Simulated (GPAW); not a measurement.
Runs of GPAW 26.7.0 on HfN. It takes space group Fm-3m (No. 225, cubic). The conventional cell has a = 4.512 Å, b = 4.512 Å, c = 4.512 Å, α = 90.00°, β = 90.00°, γ = 90.00°. Around Hf (site symmetry m-3m) lie 6 N at 2.26 Å. N (site symmetry m-3m) is surrounded by 6 Hf at 2.26 Å. 

| task | level | potentials or basis | cell | k mesh | optimizer | fmax | max steps | convergence | band path | gap on the mesh (eV) | pressure (GPa) | relaxed volume (Å³/atom) |
| --- | --- | --- | --- | --- | --- | --- | --- | --- | --- | --- | --- | --- |
| single point | PBEsol | PAW data sets generated in the run's folder for this functional, pw | as given | 10 × 10 × 10 | - | - | - | - | - | none | -1.6 | - |
| relaxation of cell and atoms | PBEsol+D3 | PAW data sets generated in the run's folder for this functional, pw | relaxed | 10 × 10 × 10 | BFGS | 0.02 eV/Å | 60 | density=1e-05 forces=0.0001 | - | none | 0.1 | (a) |
| band structure | PBE | PAW data sets generated in the run's folder for this functional, pw | as given | 8 × 8 × 8 | - | - | - | - | GXWKGLUWLK,UX | - | 6.9 | - |
| relaxation of cell and atoms | PBEsol+D3(BJ) | PAW data sets generated in the run's folder for this functional, pw | relaxed | 10 × 10 × 10 | BFGS | 0.02 eV/Å | 60 | density=1e-05 forces=0.0001 | - | none | 0.1 | 11.20 |

Alike in all rows: no spin polarisation; cutoff (eV) 800; smearing fermi-dirac 0.05 eV.

Fill in the values left out.

(a) 11.23.

Caveats: the real-space grid changes only in steps as the cell moves (some runs); pairwise dispersion overbinds metals, which lowers pressure and volume (some runs).

A k mesh can miss the band edges, and the runs leave out spin-orbit coupling on Hf.

A gap of «none» marks a metal or a gap under the smearing width.

Not every run made on this cell is shown here.

Wall-clock times with 2 atoms in the input: PBEsol single point, 37 s; PBE band structure, 49 s; PBEsol+D3 cell relaxation, 50 s; PBEsol+D3(BJ) cell relaxation, 51 s. They ran on one thread of various Arm Neoverse and Intel Xeon processors. This isn't a like-for-like benchmark. The hosts were shared with other jobs.
